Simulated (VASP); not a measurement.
CsBr:

```xyz
2
Lattice="0.0000 3.6610 3.6610 3.6610 0.0000 3.6610 3.6610 3.6610 0.0000" Properties=species:S:1:pos:R:3 pbc="T T T"
Cs    0.0000    0.0000    0.0000
Br    3.6610    3.6610    3.6610
```

The cell comes from a database or a generator and needn't be the stable form of this composition.

| Quantity | Value |
| --- | --- |
| Program | VASP 6.6.1 |
| Task | single point |
| Functional | PBE |
| Potentials or basis | VASP PAW PBE potentials, release 64 (Cs_sv, Br) |
| Cutoff | 520 eV |
| k mesh | 6 × 6 × 6 |
| Occupations | fermi-dirac, width 0.05 eV |
| Spin | no spin polarisation |

On this cell: pressure 0.3 GPa; largest force zero by symmetry; band gap on the k mesh 4.33 eV, direct.

The same run follows on a disturbed copy (atoms moved at random, drawn with an rms of 0.05 Å):

```
Cs Br
1.0
     0.00000    3.66104    3.66104
     3.66104    0.00000    3.66104
     3.66104    3.66104    0.00000
Cs Br
1 1
Direct
  0.99649 0.00146 0.00411
  0.50050 0.49809 0.49898
```

Task: What changes?

Result: The energy moves by +0.2 meV/atom; pressure 0.3 GPa; largest force 0.028 eV/Å; band gap on the k mesh 4.33 eV, direct.

Forces in eV/Å, atoms in the order of the input:
```
Cs  -0.027 -0.004  0.002
Br   0.027  0.004 -0.002
```

Caveats: spin-orbit coupling is left out, which moves the levels of the heavy elements.

Run times: of two timed runs behind this (PBE single point; inputs of 2 atoms), the shorter took 29 s of wall time and the longer 1.8 min, on one MPI rank of Intel Xeon Platinum 8559C (Emerald Rapids). Launch command: `mpirun -np 1 vasp_std > vasp.out`. The hosts were shared, so the times are rough.
